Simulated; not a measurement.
**RbTeAu under strains and displacements**

Computed with DFT PBE, scalar-relativistic, plane waves, PAW.

Cutoff 420 eV; k points 6×6×4 on the computed 6-atom cell (Γ-centred); Gaussian smearing, width 0.02 eV; no spin polarisation.

Reference cell:

```yaml
crystal:
  lattice:
    - [5.93600, 0.00000, 0.00000]
    - [0.00000, 5.07800, 0.00000]
    - [0.00000, 0.00000, 7.20500]
  atoms:
    - { symbol: Rb, position: [0.25000, 0.50000, 0.70730] }
    - { symbol: Rb, position: [0.75000, 0.50000, 0.29270] }
    - { symbol: Te, position: [0.25000, 0.00000, 0.29650] }
    - { symbol: Te, position: [0.75000, 0.00000, 0.70350] }
    - { symbol: Au, position: [0.00000, 0.00000, 0.00000] }
    - { symbol: Au, position: [0.50000, 0.00000, 0.00000] }
```

Each variant moves atoms of this cell by the vectors given, if any (Å), and then applies a symmetric strain (tensor components, Cartesian axes). The reference cell isn't relaxed at this level. Energies are per atom at zero smearing, counted from the reference cell. Pressure is positive in compression.

1. strain (xx yy zz yz xz xy, %) -0.03 0.50 -1.62 0.00 0.00 2.00; moves: Rb1 (0.000, 0.000, -0.196); Rb2 (0.000, 0.000, 0.196); Te3 (0.000, 0.000, 0.386); Te4 (0.000, 0.000, -0.386)
2. strain (xx yy zz yz xz xy, %) -4.72 4.08 -5.12 0.00 0.00 0.00; moves: Rb1 (0.000, 0.000, -0.217); Rb2 (0.000, 0.000, 0.217); Te3 (0.000, 0.000, -0.142); Te4 (0.000, 0.000, 0.142)
3. strain (xx yy zz yz xz xy, %) -3.11 -2.45 -1.28 0.39 0.00 0.00; moves: Rb1 (0.000, -0.046, 0.021); Rb2 (0.000, 0.046, -0.021); Te3 (0.000, -0.007, 0.008); Te4 (0.000, 0.007, -0.008)
4. strain (xx yy zz yz xz xy, %) -2.27 -5.90 -3.54 0.00 0.00 0.00; moves: Rb1 (0.000, 0.000, -0.025); Rb2 (0.000, 0.000, 0.025); Te3 (0.000, 0.000, -0.046); Te4 (0.000, 0.000, 0.046)
5. strain (xx yy zz yz xz xy, %) 1.85 2.03 0.44 -0.42 0.30 0.94; moves: Rb1 (0.018, -0.004, 0.023); Rb2 (-0.024, -0.101, -0.072); Te3 (0.070, 0.122, -0.033); Te4 (0.036, 0.045, 0.046); Au5 (-0.048, 0.037, 0.011); Au6 (-0.051, -0.099, 0.026)
6. no strain; moves: Te3 (-0.027, 0.001, -0.036)
7. strain (xx yy zz yz xz xy, %) -6.55 1.38 -2.49 0.00 0.00 0.00; moves: Rb1 (0.000, 0.000, 0.095); Rb2 (0.000, 0.000, -0.095); Te3 (0.000, 0.000, -0.041); Te4 (0.000, 0.000, 0.041)
8. strain (xx yy zz yz xz xy, %) 3.38 5.05 4.71 0.00 0.00 0.00; moves: Rb1 (0.000, 0.000, 0.256); Rb2 (0.000, 0.000, -0.256); Te3 (0.000, 0.000, -0.349); Te4 (0.000, 0.000, 0.349)
9. strain (xx yy zz yz xz xy, %) 3.58 4.98 5.19 0.00 0.00 0.00; moves: Rb1 (0.000, 0.000, -0.194); Rb2 (0.000, 0.000, 0.194); Te3 (0.000, 0.000, 0.172); Te4 (0.000, 0.000, -0.172)
10. strain (xx yy zz yz xz xy, %) 5.29 1.77 2.82 0.00 0.00 0.00; moves: Rb1 (0.000, 0.000, -0.024); Rb2 (0.000, 0.000, 0.024); Te3 (0.000, 0.000, 0.101); Te4 (0.000, 0.000, -0.101)
11. strain (xx yy zz yz xz xy, %) 3.49 5.16 1.32 0.00 0.00 0.00; moves: Rb1 (0.000, 0.000, -0.171); Rb2 (0.000, 0.000, 0.171); Te3 (0.000, 0.000, 0.028); Te4 (0.000, 0.000, -0.028)
12. strain (xx yy zz yz xz xy, %) 5.20 3.78 -4.51 0.00 0.00 0.00; moves: Rb1 (0.000, 0.000, 0.100); Rb2 (0.000, 0.000, -0.100); Te3 (0.000, 0.000, -0.141); Te4 (0.000, 0.000, 0.141)

The reference cell has pressure 1.85 GPa, largest force 0.555 eV/Å and gap 0.90 eV.

```
result  ΔE (meV/atom) P (GPa) largest force (eV/Å) gap on mesh (eV)
     A           43.6     4.61                  1.31              0.74
     B          130.3     8.32                  2.80              0.45
     C            5.0     2.21                  1.01              0.88
     D          357.9    12.55                  6.77              0.69
     E            3.1    -1.04                  0.49              1.29
     F          156.0    -1.23                  2.38              0.53
     G           16.1     1.52                  1.30              0.96
     H          147.8     8.56                  3.49              0.48
     I          104.0    -3.27                  1.83              1.29
     J           36.6    -2.35                  1.39              1.24
     K           94.3     5.18                  3.19              0.69
     L          180.8     6.10                  4.55              0.78
```

Question: Which variant gave which result?

Answer: A is 3, B is 4, C is 6, D is 2, E is 11, F is 1, G is 5, H is 7, I is 9, J is 10, K is 12, L is 8.

Spin-orbit coupling is left out, which matters for the bands of heavy elements.

Timing: 13 timed runs behind this (PBE single point; inputs of 6 atoms) took 14 to 67 s of wall time each (median 23 s), on one thread (processor not recorded). Launch command: `dft run input.yaml --threads 1 --pin off --max-ram 1331MiB --backend cpu --events-out ev --progress --plain --runs-dir out`. The program was a development build.
